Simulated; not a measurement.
CuPd under changes of volume

One of the cells (13.961 Å³/atom); the others are scaled copies at fixed shape and fractional positions:

```
Pd Cu
1.0
     1.51733   -2.19697    0.00000
     1.51733    2.19697    0.00000
     0.00000    0.00000    4.18800
Pd Cu
1 1
Direct
  0.50000 0.50000 0.50000
  0.00000 0.00000 0.00000
```

The cell comes from a database or a generator and needn't be the stable form of this composition.

```yaml
Program: an electronic-structure code
Functional: r2SCAN
Potentials_or_basis: all-electron LAPW, scalar-relativistic
Cutoff: 297 eV (chosen from the basis error)
Basis_error_allowed: 0.001 eV/atom
k_mesh: 11 × 11 × 7
Occupations: fermi-dirac, width 0.05 eV
Spin: no spin polarisation
```

```tsv
volume (Å³/atom)	energy over the lowest point (meV/atom)	pressure (GPa)
13.123	4.96	4.8
13.402	0.00	1.0
13.682	1.33	-2.4
13.961	?	?
14.240	19.86	-8.0
14.519	35.77	-10.2
14.798	55.41	-12.2
```

Problem. What does the run at 13.961 Å³/atom give?

Solution. Energy over the lowest point 8.17 meV/atom; pressure -5.4 GPa.

Worked out: A Birch-Murnaghan fit of order 3 (a polynomial in V^(-2/3)) to the other rows has its minimum at 13.48 Å³/atom with B0 = V·E''(V) = 168 GPa and B' = 5.3 at fixed shape and positions, which overstates the stiffness. It gives 8.18 meV/atom at 13.961 Å³/atom, against the run's 8.17, and -dE/dV = -5.4 GPa, against -5.4.

Energies are extrapolated to zero smearing.

Timing: 7 timed runs behind this (r2SCAN single point; inputs of 2 atoms) needed 37 to 38 s of wall time each (median 38 s), on one thread of Intel Xeon Platinum 8375C (Ice Lake). Launch command: `dft run input.yaml --threads 1 --pin off --max-ram 3072MiB --backend cpu --events-out ev --progress --plain --runs-dir out`. The hosts were shared, and the program was a development build.
